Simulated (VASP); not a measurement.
InAs, 4 atoms in the cell. Symmetry: P6_3mc, No. 186, hexagonal system. The conventional cell has a = 4.282 Å, b = 4.282 Å, c = 7.038 Å, α = 90.00°, β = 90.00°, γ = 120.00°. In (site symmetry 3m) has 4 As at 2.63 Å as nearest neighbours. As (site symmetry 3m) has 4 In at 2.63 Å as nearest neighbours. Measurements of this composition are mostly on another form, of space group No. 216. The cell isn't the ideal one: a relaxed cell with its volume scaled by 0.98.

| Item | Value |
| --- | --- |
| Program | VASP 6.6.1 |
| Task | relaxation of shape and atoms at fixed volume |
| Functional | r2SCAN |
| Potentials or basis | VASP PAW PBE potentials, release 64 (In_d, As) |
| Cutoff | 600 eV |
| k mesh | 9 × 9 × 5 |
| Occupations | gaussian, width 0.03 eV |
| Spin | no spin polarisation |
| Further INCAR settings | ALGO = Normal; EDIFF = 1e-07; IBRION = 2; EDIFFG = -0.01; NSW = 40; ISIF = 4 |

Potentials or basis: VASP PAW PBE potentials, release 64 (In_d, As).

The run is started by

```bash
$ cat potpaw_PBE.64/In_d/POTCAR potpaw_PBE.64/As/POTCAR > POTCAR
$ mpirun -np 1 vasp_std > vasp.out
```

Hardware: 1 thread of Intel(R) Xeon(R) 6975P-C (Granite Rapids), on a shared host.

Problem. Estimate the wall time of this run.

Solution. It took 3.8 min on 1 thread of Intel(R) Xeon(R) 6975P-C (Granite Rapids) (shared host), peak memory 0.34 GiB. Counts: scf iterations 24, k points 36, ion steps 1.
